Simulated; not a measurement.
In: the effect of target pressure

In:

```
CELL_PARAMETERS angstrom
3.33548 0.00000 0.00000
-1.66774 2.88861 0.00000
0.00000 0.00000 5.50914
ATOMIC_POSITIONS crystal
In 0.66667 0.33333 0.75000
In 0.33333 0.66667 0.25000
```

This isn't the form of In at room conditions, which is tetragonal.

Alike in all runs:

```yaml
Program: an electronic-structure code
Task: relaxation of cell and atoms
Functional: PBEsol
Potentials_or_basis: all-electron LAPW, scalar-relativistic
Basis_error_allowed: 0.001 eV/atom
k_mesh: 9 × 9 × 5
Occupations: fermi-dirac, width 0.05 eV
Spin: no spin polarisation
```

Each run relaxes the cell or the atoms first.

```tsv
target pressure	relaxed volume (Å³/atom)
0 GPa	25.60
5 GPa	23.41
10 GPa	21.99
20 GPa	20.11
30 GPa	?
```

What does the run with target pressure 30 GPa give?

Relaxed volume 18.85 Å³/atom.

Worked out: In Murnaghan's law V^(-B') rises as a straight line in P. The other rows fit best with B' = 4.6, V0 = 25.61 Å³/atom and B0 = 45 GPa, which gives 18.89 Å³/atom at 30 GPa, against the run's 18.85.

Caveats: the volume moved by over 15 % (some runs).

Timing: 5 timed runs behind this (PBEsol cell relaxation; inputs of 2 atoms) took 54 to 84 s of wall time each (median 62 s), on one thread of Intel Xeon at 2.5 GHz (Skylake/Cascade Lake). The hosts were shared with other jobs. The program was a development build.
